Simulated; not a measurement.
**Two inputs for Ba3V2O8**

Cell: a COD entry, atoms as given.

Space group R-3m:H (No. 166); a = 5.7733, c = 21.3390 Å, γ = 120.00°.

```
site  Wyckoff  site symmetry       x       y       z
 Ba1       3a            -3m  0.0000  0.0000  0.0000
 Ba2       6c             3m  0.0000  0.0000  0.7949
   V       6c             3m  0.0000  0.0000  0.4073
  O6      18h             .m  0.3233  0.1616  0.4345
 O12       6c             3m  0.0000  0.0000  0.3282
```

One atom of each set is listed; the run and its k-mesh use a cell of 13 atoms with edges of 7.86, 7.86, 7.86 Å.

Reference run. Method: Kohn–Sham DFT, PBE, plane waves and PAW, scalar-relativistic, 420 eV cutoff, Γ-centred 5×5×5 k-points, Fermi–Dirac smearing 0.02 eV.

Q: The input is changed as follows: `hamiltonian.hubbard`: not typed → {sites: [{species: V, l: d, u_eff: 5.0}], double_counting: amf}. What happens to V_zz (10²¹ V/m²) and η?

A: 

```csv
site,V_zz reference,η reference,V_zz changed,η changed
Ba1,-20.2,0.00,-20.1,0.00
Ba2,-9.44,0.00,-9.26,0.00
V,-1.12,0.00,-1.21,0.00
O6,-1.81,0.06,-1.92,0.36
O12,0.42,0.00,0.77,0.00
```

The largest change of V_zz is on O12, from 0.42 to 0.77. In per cent, |V_zz| changes by -2 to 0 on Ba, +8 on V, +6 on O (all sites that start above 0.5). Where |V_zz| stays above 0.1, η moves most on O6, from 0.06 to 0.36. SCF iterations: 6 and 10.

On the reference run: The largest force is 0.7 eV/Å, so the atoms aren't at the calculated equilibrium and relaxing them would move these values. Without spin–orbit coupling (the program notes it for Ba) the gradients can shift by some per cent, and by up to a factor of two, as the program warns.

Cost: of two timed runs behind this (inputs of 13 atoms), the shorter took 13 s of wall time and the longer 21 s, on one thread of Intel Xeon 6975P-C (Granite Rapids). Launch command: `dft run input.yaml --threads 1 --pin off --max-ram 2560MiB --backend cpu --events-out ev --progress --plain --runs-dir out`. The hosts were shared, so the times are rough. The program was a development build.
